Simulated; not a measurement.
Bi2Pd (Urvantsevite):

```
Bi Pd
1.0
    -1.68100    1.68100    6.49150
     1.68100   -1.68100    6.49150
     1.68100    1.68100   -6.49150
Bi Pd
2 1
Direct
  0.63700 0.63700 0.00000
  0.36300 0.36300 0.00000
  0.00000 0.00000 0.00000
```

Base run:

```yaml
Program: an electronic-structure code
Functional: PBE
Potentials_or_basis: built-in PAW
Cutoff: "420 eV (not typed: the program's choice for these potentials)"
k_mesh: 11 × 11 × 11
Occupations: fermi-dirac, width 0.05 eV
Spin: spin-orbit coupling, no magnetisation
```

Its results: band gap on the k mesh none (metal or under the smearing width); pressure 3.8 GPa; largest force 0.014 eV/Å.

After a change of settings the same cell gave: band gap on the k mesh none (metal or under the smearing width); pressure 2.1 GPa; largest force 0.227 eV/Å. Which change was it?
A. functional from PBE to r2SCAN; cutoff from 420 eV (not typed: the program's choice for these potentials) to 500 eV (not typed: the program's choice for these potentials)
B. functional from PBE to SVWN5; spin from spin-orbit coupling, no magnetisation to no spin polarisation; potential files from those of the base run to others of the same set
C. functional from PBE to RPBE; spin from spin-orbit coupling, no magnetisation to no spin polarisation; potential files from those of the base run to others of the same set
D. k mesh from 11 × 11 × 11 to 19 × 19 × 19; spin from spin-orbit coupling, no magnetisation to no spin polarisation; potential files from those of the base run to others of the same set

A.

Caveats: the PAW data sets come from PBE, with cores solved anew for the run's functional, which leaves a small shift of forces and pressure (some runs).

Wall-clock times with 3 atoms in the input: RPBE band structure, 12 s; SVWN5 band structure, 14 s; PBE single point, 46 s; PBE band structure with spin-orbit coupling, 2.8 min; r2SCAN band structure with spin-orbit coupling, 3.8 min. They ran on 2 threads of Arm Neoverse V1. Launch command: `dft run input.yaml --threads 2 --pin off --max-ram 5120MiB --backend cpu --events-out ev --progress --plain --runs-dir out`. Each time covers all that its run computed. The hosts were shared, so the times are rough. The program was a development build.
